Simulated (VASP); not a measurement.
# Electronic threshold EDIFF (eV) for one kind of calculation, two shortest distances of each atom against energy

VASP 6.6.1, relaxation of the atoms with PBE. Wanted: energy within 1 meV/atom; two shortest distances of each atom within 0.01 Å.

For each material the setting was tightened step by step while the others stayed fixed. A value counts as enough if it and every tighter one keep the quantity within half of the tolerance of the tightest run.

In 9 of the 9 materials the two shortest distances of each atom asks for a tighter value than the energy.

| Material | Energy: electronic threshold EDIFF (eV) | Two shortest distances of each atom: electronic threshold EDIFF (eV) |
|---|---|---|
| Al (P1) | ≤ 0.001 | 0.0001 |
| GaCuSe₂ (P1) | ≤ 0.001 | 0.0001 |
| Bi (P1) | ≤ 0.001 | 1e-5 |
| Nb (slab) | ≤ 0.001 | 0.0001 |
| Cu (P1) | ≤ 0.001 | 1e-5 |
| NaI (P1) | ≤ 0.001 | 0.0001 |
| SnTe (P1) | 0.0001 | > 1e-6 |
| AgCl (P1) | ≤ 0.001 | 0.0001 |
| PbS (P1) | ≤ 0.001 | 1e-5 |

A ≤ means that even the loosest run tried was enough; a > means that the value before the tightest run was still off, so the need isn't settled.

Space groups are those of the cells as run; some cells were distorted on purpose.

Cost: 9 timed runs behind this (PBE relaxation; inputs of 5 to 8 atoms) took 5.7 to 61 min of wall time each (median 43 min), on 4 to 8 MPI ranks of various AMD EPYC and Intel Xeon processors. Launch command of the longest: `mpirun -np 8 vasp_std > vasp.out`. The hosts were shared, so the times are rough.
